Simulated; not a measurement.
# W (Fm-3m): settings compared

One crystal, W, is run at these levels: PBEsol, LC-wPBE+D4; tasks: single point.

All numbers are computed with an electronic-structure code; they aren't measurements. Logs are shortened: lines on timing, memory, paths and dates and some standing lists are left out, and cuts for length are marked.

**1. The structure**

The structure is cubic, space group Fm-3m (No. 225). Conventional cell: a = 4.060 Å, b = 4.060 Å, c = 4.060 Å, α = 90.00°, β = 90.00°, γ = 90.00°. Around W (site symmetry m-3m) lie 12 W at 2.87 Å.

This isn't the form of W at room conditions, which is bcc.

**2. Single point, PBEsol, non-collinear spin, ferromagnetic start, spin-orbit coupling**

input.yaml

```yaml
crystal:
  lattice:
    - [0.0, 2.03, 2.03]
    - [2.03, 0.0, 2.03]
    - [2.03, 2.03, 0.0]
  atoms:
    - { symbol: W, spin: 0.5, spin_axis: [0.0, 0.0, 0.5], position_ang: [0.0, 0.0, 0.0] }
hamiltonian:
  xc: pbesol
  pseudopotentials: { kind: paw_fr }
magnetization:
  noncollinear: true
  spin_orbit: true
kpoints:
  mp_grid: { grid: [11, 11, 11] }
scf:
  occupations: { method: fermi_dirac, width: 0.05 }
  eigensolver: { kind: davidson }
output:
  forces: true
  stress: true
  eigenvalues: true
```

Potentials or basis: built-in PAW.

Command:

```console
dft run input.yaml --threads 1 --pin off --max-ram 2560MiB --backend cpu --events-out ev --progress --plain --runs-dir out
```

Output:

```text
Warning: output.stress: scf.convergence.dr2_threshold = 1e-7 eV (the SCF's general default) is looser than the 1e-10 eV advised for a printed stress (1e-10 eV for each atom of the cell: 1). What an SCF threshold leaves in a stress goes as its square root, and in the free energy as the threshold itself, and one threshold admits the most on a small cell: of the crystals measured, under no hybrid functional and no lock of the moments, on runs that ended without the residual-converged pass, on stresses that held no estimate of that error, the worst erred by over 100 MPa in a component at 1e-7 eV an atom and by under 5 at 1e-10. Set scf.convergence.dr2_threshold to 1e-10 eV or tighter. The threshold is an SCF's pass mark: one that does not reach it within its budget of iterations ends unconverged, or closes short of it on a stop that the run arms, and scf.convergence.dr2_threshold's page says what that costs each kind of run
Warning: RAYON_NUM_THREADS=1 ignored (pool sized by the plan → 1); use --threads N
Engine: dft, aarch64-unknown-linux-gnu
Pseudopotentials: kind: paw_fr
Pseudopotential: W, paw_fr, valence charge 14, recommended cutoff 420 eV (normal), W.paw#standard-fr
Functional definition: PBEsol
  exchange = pbesol_x
  correlation = pbesol_c
Crystal: 1 atoms, lattice volume = 16.731 Å³
Basis set: ecut = 420 eV, 331 PW (Γ), exchange–correlation on 40×40×40 points (8 copies of the dense FFT grid, shifted against one another)
Bands: 22, of which v1, the nominal top of the filled ones, is band 14 counted from 1 (13 counted from 0)
Symmetry: 8 space group operations + 8 with time reversal
Magnetic group: BNS 139.537 (UNI 1197), of the structure as read, at distance tolerance 2.6e-5 Å
k-points: 126 of 1331 (time reversal used)
Projection manifold: j_resolved (fully-relativistic pseudo-atomic orbitals)
Non-local potential: W, projectors of the file, l = 0: 3, l = 1: 4, l = 2: 4, l = 3: 2
PAW form: soft (Blöchl's): semilocal exchange-correlation on the pseudo side does not see the compensation charge
PAW frozen core: W, regenerated for the run's functional, and the local potential with it (the file was generated under x = pbe(κ = 0.804, μ = 0.2195149727645171), c = pbe(β = 0.06672455060314922))
PAW one-centre angular grid: W, 590 points (default); XC on 64 Gauss nodes
Initial density: superposition of atomic densities (chi_scale 0.1, normalization cell)
Starting moments: Σ|m| = 0.5 μB on 1 of 1 site
Initial wavefunctions: pseudopotential atomic-orbital guess
Functional: x = pbesol(κ = 0.804, μ = 0.12345679012345678), c = pbesol(β = 0.046)
iter 1 solved again at ethr=3.68e-3 eV; its pass at ethr=1.00e-1 eV (dr2=5.16e-1 eV) is discarded
SCF iter   1: F=—  HF=-10280.439546 eV  |F-HF|=—  |Δ(HF+E_count)|=         —  Δρ=5.75e-2  dr2=5.14e-1  dr2_m=7.14e-2  ethr=3.68e-3  |M|=1.20e-1 ∫|m|=1.20e-1 μB  |m|>n=0.0e0 m-floor=0.0e0 τ_xc=0.0e0 mc-row=0.0e0  β_m=0.30  ⟨swp⟩=2.1  Hψ=14563  notcnv=0
preconditioner: auto → none  [metal: Δε(μ)=0.017 eV  Ē_g=8.596 eV  σ=0.050 eV  W_gap=0.08  n_scr=0 (ndim 8)  ℏωp=22.2 eV  f_vac=0.000  D(μ)=0.83/eV (n_scr^D=8)]
SCF iter   2: F=—  HF=-10280.295745 eV  |F-HF|=—  |Δ(HF+E_count)|=   1.44e-1  Δρ=3.29e-2  dr2=1.40e-1  dr2_m=3.77e-2  ethr=3.67e-3  |M|=1.03e-1 ∫|m|=1.03e-1 μB  |m|>n=0.0e0 m-floor=0.0e0 τ_xc=3.2e-5 mc-row=0.0e0  β_m=0.30  ⟨swp⟩=2.0  Hψ=5551  notcnv=0
iter 3 solved again at ethr=5.06e-5 eV; its pass at ethr=1.00e-3 eV (dr2=7.09e-3 eV) is discarded
SCF iter   3: F=—  HF=-10280.258053 eV  |F-HF|=—  |Δ(HF+E_count)|=   3.77e-2  Δρ=2.32e-2  dr2=7.24e-3  dr2_m=2.07e-2  ethr=5.06e-5  |M|=7.89e-2 ∫|m|=7.90e-2 μB  |m|>n=0.0e0 m-floor=0.0e0 τ_xc=3.4e-5 mc-row=0.0e0  β_m=0.30  ⟨swp⟩=2.0  Hψ=11956  notcnv=0
SCF iter   4: F=—  HF=-10280.261112 eV  |F-HF|=—  |Δ(HF+E_count)|=   3.06e-3  Δρ=1.73e-2  dr2=7.57e-4  dr2_m=1.15e-2  ethr=5.06e-5  |M|=6.42e-2 ∫|m|=6.43e-2 μB  |m|>n=0.0e0 m-floor=0.0e0 τ_xc=2.7e-5 mc-row=0.0e0  β_m=0.30  ⟨swp⟩=3.0  Hψ=6390  notcnv=0
SCF iter   5: F=—  HF=-10280.262891 eV  |F-HF|=—  |Δ(HF+E_count)|=   1.78e-3  Δρ=1.30e-2  dr2=5.44e-6  dr2_m=6.48e-3  ethr=5.41e-6  |M|=5.12e-2 ∫|m|=5.13e-2 μB  |m|>n=0.0e0 m-floor=0.0e0 τ_xc=2.0e-5 mc-row=0.0e0  β_m=0.30  ⟨swp⟩=3.0  Hψ=5835  notcnv=0
SCF iter   6: F=—  HF=-10280.264154 eV  |F-HF|=—  |Δ(HF+E_count)|=   1.26e-3  Δρ=9.82e-3  dr2=2.53e-7  dr2_m=3.70e-3  ethr=3.89e-8  |M|=4.11e-2 ∫|m|=4.11e-2 μB  |m|>n=0.0e0 m-floor=0.0e0 τ_xc=1.4e-5 mc-row=0.0e0  β_m=0.30  ⟨swp⟩=3.1  Hψ=6193  notcnv=0
SCF iter   7: F=—  HF=-10280.264911 eV  |F-HF|=—  |Δ(HF+E_count)|=   7.58e-4  Δρ=7.45e-3  dr2=1.08e-8  dr2_m=2.13e-3  ethr=1.80e-9  |M|=3.29e-2 ∫|m|=3.30e-2 μB  |m|>n=0.0e0 m-floor=0.0e0 τ_xc=9.7e-6 mc-row=0.0e0  β_m=0.30  ⟨swp⟩=4.0  Hψ=7120  notcnv=0
Mixer restart at iter 7: flushing history
spin-set hold released at iteration 7 (site moments contracting): the magnetisation degrees of freedom join the quasi-Newton model from the next iteration; the mixer history was flushed
SCF iter   8: F=—  HF=-10280.265374 eV  |F-HF|=—  |Δ(HF+E_count)|=   4.62e-4  Δρ=5.68e-3  dr2=1.79e-8  dr2_m=1.24e-3  ethr=7.68e-11  |M|=2.64e-2 ∫|m|=2.64e-2 μB  |m|>n=0.0e0 m-floor=0.0e0 τ_xc=6.6e-6 mc-row=0.0e0  β_m=0.65  ⟨swp⟩=4.8  Hψ=8614  notcnv=0
SCF iter   9: F=—  HF=-10280.266124 eV  |F-HF|=—  |Δ(HF+E_count)|=   7.50e-4  Δρ=4.45e-4  dr2=9.10e-9  dr2_m=7.62e-6  ethr=7.68e-11  |M|=3.40e-3 ∫|m|=3.43e-3 μB  |m|>n=0.0e0 m-floor=0.0e0 τ_xc=2.5e-7 mc-row=0.0e0  β_m=0.82  ⟨swp⟩=5.0  Hψ=9305  notcnv=0
SCF iter  10: F=—  HF=-10280.266135 eV  |F-HF|=—  |Δ(HF+E_count)|=   1.19e-5  Δρ=1.42e-4  dr2=5.07e-9  dr2_m=7.80e-7  ethr=6.50e-11  |M|=1.10e-3 ∫|m|=1.11e-3 μB  |m|>n=0.0e0 m-floor=0.0e0 τ_xc=3.2e-8 mc-row=0.0e0  β_m=0.91  ⟨swp⟩=4.3  Hψ=8318  notcnv=0
SCF iter  11: F=—  HF=-10280.266137 eV  |F-HF|=—  |Δ(HF+E_count)|=   1.34e-6  Δρ=6.85e-6  dr2=8.59e-9  dr2_m=2.68e-10  ethr=3.62e-11  |M|=1.20e-5 ∫|m|=1.71e-5 μB  |m|>n=0.0e0 m-floor=0.0e0 τ_xc=1.2e-10 mc-row=0.0e0  β_m=0.77  ⟨swp⟩=4.0  Hψ=8118  notcnv=0
SCF iter  12: F=—  HF=-10280.266137 eV  |F-HF|=—  |Δ(HF+E_count)|=   3.60e-9  Δρ=1.39e-6  dr2=3.48e-11  dr2_m=1.03e-10  ethr=3.62e-11  |M|=3.47e-6 ∫|m|=8.24e-6 μB  |m|>n=0.0e0 m-floor=0.0e0 τ_xc=5.6e-11 mc-row=0.0e0  β_m=0.87  ⟨swp⟩=3.0  Hψ=6183  notcnv=0
SCF iter  13: F=-10280.266137 eV  HF=-10280.266137 eV  |F-HF|=1.82e-12  |Δ(HF+E_count)|=  2.73e-10  Δρ=1.71e-7  dr2=2.45e-13  dr2_m=2.40e-12  ethr=1.00e-12  |M|=3.63e-8 ∫|m|=1.24e-6 μB  |m|>n=0.0e0 m-floor=0.0e0 τ_xc=7.0e-14 mc-row=0.0e0  ⟨swp⟩=3.0  Hψ=5444  notcnv=0
WARN: the starting moments were not kept: the SCF closed with an absolute magnetisation of 1.2e-6 μB, where they sum to 0.5 μB in size (1 site). That is at most 0.1 of that sum. Measured as dr2_m measures the in/out step, that magnetisation stands 2.7e-13 eV from none, at or under the dr2_threshold of 1.0e-7 eV: it is no larger than a step whose dr2_m would equal this threshold. The system may hold no moment; this SCF shows only that its start led to no more than that. To try another start: raise the starting moments (crystal.atoms[].spin, magnetization.per_species, magnetization.initial_magnetization, or on a non-collinear deck that types none of these the spinor_matrix: blocks that start its atoms; where the total moment is fixed, keep their sum and leave initial_magnetization as it is; typed ones take the place of any that the run laid by itself, positive ones on a crystal's lanthanoids without a Hubbard term where scf.initial_density.shell_occupations: [] is typed) or, if the notice of its spin-set hold's release reads "site moments contracting" or "site moments show no strong build", lengthen the hold (scf.mixing.spin_hold: { on: { confirm: 4 } }). Each may lead to a state that holds a moment. A second SCF, from the converged charge density, with the starting moments and any scf.initial_density.shell_occupations laid on it anew, would have followed, and was not run: the deck does not ask for one (magnetization.retry_lost_moments is false, the default). To let it run, set magnetization.retry_lost_moments: true and run the deck again, where that key's refused combinations let it; where memory then withholds it, that run's warning says so.
SCF 1 converged in 13 iterations: F = -10280.266137 eV  dr2 = 2.45e-13
SCF converged after 13 iterations
Magnetization: |M| = 0.0000 μB,  M = (+0.0000, +0.0000, +0.0000) μB
Absolute magnetization: 0.0000 μB (∫|m|, with the PAW one-centre terms)
  site 0: m = (+0.0000, -0.0000, +0.0000) μB, |m| = 0.0000 μB  (R = 1.18 Å)
Free energy (F): -10280.266137 eV
Harris-Foulkes:  -10280.266137 eV  (|F-HF|=1.82e-12)
Internal energy: -10280.258383 eV  (E = F + TS)
E sigma→0 (E₀):  -10280.262260 eV
Entropy (-TS):   -0.007754 eV (-7.754 meV/atom)
Fermi energy:    20.754864 eV
--- Per-component energies (eV) ---
  E_band       = -103.390834
  E_kinetic    = 447.824159
  E_local      = -639.747599  (includes V_loc(G=0)·N_el)
  E_nonlocal   = -1.247625
  E_hartree    = 226.401882
  E_xc         = -263.882125
  E_vxc        = -237.189849  (∫ρ·V_xc dr)
  E_paw        = -8456.238060  (= ΣΔE_a)
  E_vpaw       = -125.833623  (= ΣTr[D̂ρ^β])
  E_aug_tail   = -0.000055  (compensation charges beyond the density's cutoff)
  E_ewald      = -1593.595583
  E_core_change = 0.226623  (= ΣΔE_core)
  E_smearing   = -0.007754  (= −TS)
  E_closure    = 0.000000  (closes the sum)
  Σ components = -10280.266137   (vs F -10280.266137, Δ=0.00e0)
--- Forces (eV/Å), atoms counted from 1 ---
  atom   1  W     -0.00000000     0.00000000     0.00000000
  max |Σ_I F_I| component: 1.41e-23 eV/Å
--- Stress (GPa, compression-positive) ---
      -12.201410       0.000000       0.000000
        0.000000     -12.201410       0.000000
        0.000000       0.000000     -12.201407
  P = ⅓ Tr σ = -12.2014 GPa (-122.014 kbar)
--- Band table (eV; the first three rows and the last of 126) ---
  k-point 0: bands = ["-52.7561", "-52.7561", "-23.8605", "-23.8605", "-13.7798", "-13.7798", "-13.7798", "-13.7798", "11.7736", "11.7736", "19.9367", "19.9367", "19.9367", "19.9367", "20.4393", "20.4393", "23.2370", "23.2370", "23.2370", "23.2370", "33.4380", "33.4380"]
  k-point 1: bands = ["-52.7482", "-52.7482", "-23.8829", "-23.8829", "-13.8610", "-13.8610", "-13.7940", "-13.7940", "12.1246", "12.1246", "19.7737", "19.7737", "20.0659", "20.0659", "20.5295", "20.5295", "23.0617", "23.0617", "23.1386", "23.1386", "34.1228", "34.1228"]
  k-point 2: bands = ["-52.7272", "-52.7272", "-23.9432", "-23.9432", "-14.0726", "-14.0726", "-13.8320", "-13.8320", "13.0708", "13.0708", "19.3081", "19.3081", "20.2683", "20.2683", "20.8473", "20.8473", "22.8405", "22.8405", "23.1291", "23.1291", "34.7460", "34.7460"]
  k-point 125: bands = ["-52.6240", "-52.6240", "-24.2264", "-24.2264", "-14.7534", "-14.7534", "-14.2747", "-14.2747", "15.4873", "15.4873", "16.4305", "16.4305", "22.6097", "22.6097", "25.0530", "25.0530", "26.1761", "26.1761", "27.3385", "27.3385", "30.8336", "30.8336"]
```

Wall time 23 s (1 thread of Arm Neoverse V1, shared host); peak memory 0.35 GiB.

Results:

```yaml
Free_energy: -10280.2661 eV
Pressure: -12.2 GPa
Band_gap_on_the_k_mesh: none (metal or under the smearing width)
Net_moment: 0.00 μB per cell
Absolute_moment: 0.00 μB per cell
```

Levels at points of the mesh, in eV from the Fermi level:
| k point | band 11 | band 12 | band 13 | band 14 | band 15 | band 16 | band 17 | band 18 |
| --- | --- | --- | --- | --- | --- | --- | --- | --- |
| (0.00, 0.00, 0.00) | -0.82 | -0.82 | -0.82 | -0.82 | -0.32 | -0.32 | 2.48 | 2.48 |

Moments on the atoms (μB; x, y, z):
```
W   0.00 0.00 0.00
```

Caveat: the PAW data sets come from PBE, with cores solved anew for the run's functional, which leaves a small shift of forces and pressure; the starting moments weren't kept; the thresholds are loose for stress.

[end of part 1 of 2]
